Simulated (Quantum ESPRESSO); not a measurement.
Input of a Quantum ESPRESSO 7.5 run:

The input pw.in:

```
&CONTROL
  calculation = 'scf'
  prefix = 'pwscf'
  outdir = './tmp'
  pseudo_dir = './pseudo'
  tprnfor = .true.
  tstress = .true.
  disk_io = 'low'
/
&SYSTEM
  ibrav = 0
  nat = 2
  ntyp = 2
  ecutwfc = 80
  nbnd = 44
  occupations = 'smearing'
  smearing = 'fd'
  degauss = 0.00367493
  noncolin = .true.
  lspinorb = .true.
/
&ELECTRONS
  conv_thr = 4d-10
  electron_maxstep = 120
  mixing_beta = 0.5
/
ATOMIC_SPECIES
Te   127.6000 Te.upf
In   114.8180 In.upf
CELL_PARAMETERS angstrom
   0.0000000000    3.0800000000    3.0800000000
   3.0800000000    0.0000000000    3.0800000000
   3.0800000000    3.0800000000    0.0000000000
ATOMIC_POSITIONS crystal
Te     0.5000000000    0.5000000000    0.5000000000
In     0.0000000000    0.0000000000    0.0000000000
K_POINTS automatic
8 8 8 0 0 0
```

The input pp_density.in:

```
&INPUTPP
  prefix = 'pwscf'
  outdir = './tmp'
  filplot = 'density.dat'
  plot_num = 0
/
&PLOT
  nfile = 1
  filepp(1) = 'density.dat'
  iflag = 3
  output_format = 6
  fileout = 'density.cube'
/
```

The input pp_potential.in:

```
&INPUTPP
  prefix = 'pwscf'
  outdir = './tmp'
  filplot = 'potential.dat'
  plot_num = 11
/
&PLOT
  nfile = 1
  filepp(1) = 'potential.dat'
  iflag = 3
  output_format = 6
  fileout = 'potential.cube'
/
```

The input bands.in:

```
&CONTROL
  calculation = 'bands'
  prefix = 'pwscf'
  outdir = './tmp'
  pseudo_dir = './pseudo'
  disk_io = 'low'
  verbosity = 'high'
/
&SYSTEM
  ibrav = 0
  nat = 2
  ntyp = 2
  ecutwfc = 80
  nbnd = 44
  occupations = 'smearing'
  smearing = 'fd'
  degauss = 0.00367493
  noncolin = .true.
  lspinorb = .true.
/
&ELECTRONS
  conv_thr = 1d-08
  electron_maxstep = 120
  mixing_beta = 0.5
  diago_full_acc = .true.
/
ATOMIC_SPECIES
Te   127.6000 Te.upf
In   114.8180 In.upf
CELL_PARAMETERS angstrom
   0.0000000000    3.0800000000    3.0800000000
   3.0800000000    0.0000000000    3.0800000000
   3.0800000000    3.0800000000    0.0000000000
ATOMIC_POSITIONS crystal
Te     0.5000000000    0.5000000000    0.5000000000
In     0.0000000000    0.0000000000    0.0000000000
K_POINTS crystal
60
 0.0000000000  0.0000000000  0.0000000000 1
 0.0625000000  0.0000000000  0.0625000000 1
 0.1250000000  0.0000000000  0.1250000000 1
 0.1875000000  0.0000000000  0.1875000000 1
 0.2500000000  0.0000000000  0.2500000000 1
 0.3125000000  0.0000000000  0.3125000000 1
 0.3750000000  0.0000000000  0.3750000000 1
 0.4375000000  0.0000000000  0.4375000000 1
 0.5000000000  0.0000000000  0.5000000000 1
 0.5000000000  0.0625000000  0.5625000000 1
 0.5000000000  0.1250000000  0.6250000000 1
 0.5000000000  0.1875000000  0.6875000000 1
 0.5000000000  0.2500000000  0.7500000000 1
 0.4375000000  0.3125000000  0.7500000000 1
 0.3750000000  0.3750000000  0.7500000000 1
 0.3375000000  0.3375000000  0.6750000000 1
 0.3000000000  0.3000000000  0.6000000000 1
 0.2625000000  0.2625000000  0.5250000000 1
 0.2250000000  0.2250000000  0.4500000000 1
 0.1875000000  0.1875000000  0.3750000000 1
 0.1500000000  0.1500000000  0.3000000000 1
 0.1125000000  0.1125000000  0.2250000000 1
 0.0750000000  0.0750000000  0.1500000000 1
 0.0375000000  0.0375000000  0.0750000000 1
 0.0000000000  0.0000000000  0.0000000000 1
 0.0625000000  0.0625000000  0.0625000000 1
 0.1250000000  0.1250000000  0.1250000000 1
 0.1875000000  0.1875000000  0.1875000000 1
 0.2500000000  0.2500000000  0.2500000000 1
 0.3125000000  0.3125000000  0.3125000000 1
 0.3750000000  0.3750000000  0.3750000000 1
 0.4375000000  0.4375000000  0.4375000000 1
 0.5000000000  0.5000000000  0.5000000000 1
 0.5250000000  0.4500000000  0.5250000000 1
 0.5500000000  0.4000000000  0.5500000000 1
 0.5750000000  0.3500000000  0.5750000000 1
 0.6000000000  0.3000000000  0.6000000000 1
 0.6250000000  0.2500000000  0.6250000000 1
 0.5833333333  0.2500000000  0.6666666667 1
 0.5416666667  0.2500000000  0.7083333333 1
 0.5000000000  0.2500000000  0.7500000000 1
 0.5000000000  0.2857142857  0.7142857143 1
 0.5000000000  0.3214285714  0.6785714286 1
 0.5000000000  0.3571428571  0.6428571429 1
 0.5000000000  0.3928571429  0.6071428571 1
 0.5000000000  0.4285714286  0.5714285714 1
 0.5000000000  0.4642857143  0.5357142857 1
 0.5000000000  0.5000000000  0.5000000000 1
 0.4821428571  0.4821428571  0.5357142857 1
 0.4642857143  0.4642857143  0.5714285714 1
 0.4464285714  0.4464285714  0.6071428571 1
 0.4285714286  0.4285714286  0.6428571429 1
 0.4107142857  0.4107142857  0.6785714286 1
 0.3928571429  0.3928571429  0.7142857143 1
 0.3750000000  0.3750000000  0.7500000000 1
 0.6250000000  0.2500000000  0.6250000000 1
 0.5937500000  0.1875000000  0.5937500000 1
 0.5625000000  0.1250000000  0.5625000000 1
 0.5312500000  0.0625000000  0.5312500000 1
 0.5000000000  0.0000000000  0.5000000000 1
```

Potentials or basis: PseudoDojo 0.4 FR PBE standard.

Command:

```bash
$ OMP_NUM_THREADS=1 pw.x -in pw.in > pw.out
$ OMP_NUM_THREADS=1 pp.x -in pp_density.in > pp_density.out
$ OMP_NUM_THREADS=1 pp.x -in pp_potential.in > pp_potential.out
$ OMP_NUM_THREADS=1 pw.x -in bands.in > bands.out
```

(1) What does it give for the band gap on the k mesh?

(2) Estimate the pressure.

## Answers

(1) none (metal or under the smearing width).

(2) 3.2 GPa.

Caveat: some levels on the path didn't converge.

The PBE band structure with spin-orbit coupling behind this (2 atoms in its input) took 9.3 min (wall time) on one thread of Arm Neoverse V1. The host was shared, so the time is rough.
